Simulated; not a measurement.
**Relaxing YHg**

Computed with an electronic-structure code, DFT PBE, scalar-relativistic, plane waves, PAW. Settings: 420 eV cutoff, 12×12×12 k-mesh, Gaussian smearing of 0.10 eV, no spin polarisation.

What was changed in ZrAu: Au → Hg, Zr → Y on all its sites, cell and atoms relaxed.

Spin–orbit coupling is left out, which can shift energies with elements as heavy as these.

Command:

```bash
dft run input.yaml --threads 1 --pin off --max-ram 1331MiB --backend cpu --events-out ev --progress --plain --runs-dir out
```

Input:

```yaml
crystal:
  lattice:
    - [3.7108510739, 0.0, 0.0]
    - [0.0, 3.7108510739, 0.0]
    - [0.0, 0.0, 3.7614565123]
  atoms:
    - { symbol: "Y", position: [0.0, 0.0, 0.0] }
    - { symbol: Hg, position: [0.5, 0.5, 0.5] }
basis:
  ecutwfc: 420
kpoints:
  mp_grid: { grid: [12, 12, 12] }
hamiltonian:
  xc: pbe
scf:
  occupations: { method: gaussian, width: 0.1 }
output:
  forces: true
  stress: true
  eigenvalues: true
relax:
  adjacent_minimum: "off"
  f_tol: 0.01
  max_steps: 60
  cell: { stress_tol: 0.1 }
```

F is the free energy. Steps run on the plane waves of an earlier cell, but the last one, and at times one on the way, on a freshly chosen basis, so a repeated geometry can differ a little in energy.

Steps:

```tsv
step	F − F(1) (eV)	largest force component (eV/Å)	V (Å³/atom)	P (GPa)
1	0.0000	0.000	25.898	-0.02
2	-0.0004	0.000	25.887	0.01
3	-0.0006	0.000	25.904	-0.03
4	-0.0006	0.000	25.904	-0.03
```

Relaxed structure:

```
CELL_PARAMETERS angstrom
3.72825 0.00000 0.00000
0.00000 3.72825 0.00000
0.00000 0.00000 3.72728
ATOMIC_POSITIONS crystal
Y 0.00000 0.00000 0.00000
Hg 0.50000 0.50000 0.50000
```

The structure is cubic, space group Pm-3m (No. 221). Conventional cell: a = 3.728 Å, b = 3.728 Å, c = 3.728 Å, α = 90.00°, β = 90.00°, γ = 90.00°. Y (site symmetry m-3m) is surrounded by 8 Hg at 3.23 Å. Hg (site symmetry m-3m) has 8 Y at 3.23 Å as nearest neighbours.

The run converged. The run took roughly 15 core-seconds.